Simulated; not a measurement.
# YbPb, one cell by several methods

```
Yb Pb
1.0
     3.59564    0.00000    0.00000
     0.00000    3.59564    0.00000
     0.00000    0.00000    4.44300
Yb Pb
1 1
Direct
  0.50000 0.50000 0.50000
  0.00000 0.00000 0.00000
```

Atoms are numbered in the order listed.

The cell is COD entry 1537924, as deposited and not checked against the literature; nothing was relaxed.

Semilocal functionals without a Hubbard term describe localised f shells poorly; where the shell is localised, the real material differs.

Spin–orbit coupling is left out, though it moves levels of the heavy atoms by tenths of an eV or more.

Methods: DFT, PBE, PAW with the program's default frozen-core files, scalar-relativistic; DFT, PBE, all-electron LAPW, scalar-relativistic.

For PAW: a Γ-centred 9×9×8 k mesh, Fermi–Dirac smearing of 0.05 eV, cutoff 420 eV, no spin polarisation. LAPW targets a basis error of 0.25 meV/atom. The runs share mesh, smearing and spin set-up. Plane-wave (PAW) pressures include the program's estimate of the Pulay term.

Stress and pressure are positive in compression.

Levels count from the Fermi level.

PAW results:

| quantity | PAW |
| --- | --- |
| pressure (GPa) | 0.86 |
| stress xx (GPa) | 0.92 |
| stress zz (GPa) | 0.74 |
| highest filled level at Z (eV) | -0.344 |
| lowest empty level at Z (eV) | 1.007 |
| highest filled level at X (eV) | -0.321 |
| lowest empty level at X (eV) | 1.178 |
| highest filled level at M (eV) | -0.281 |
| lowest empty level at M (eV) | 0.578 |

What does all-electron LAPW give for the same quantities?


| quantity | LAPW |
| --- | --- |
| pressure (GPa) | 0.87 |
| stress xx (GPa) | 0.93 |
| stress zz (GPa) | 0.75 |
| highest filled level at Z (eV) | -0.345 |
| lowest empty level at Z (eV) | 1.009 |
| highest filled level at X (eV) | -0.322 |
| lowest empty level at X (eV) | 1.179 |
| highest filled level at M (eV) | -0.282 |
| lowest empty level at M (eV) | 0.579 |

Run times: of two timed runs behind this (inputs of 2 atoms), the shorter took 16 s of wall time and the longer 61 s, on one thread (processor not recorded). The program was a development build.
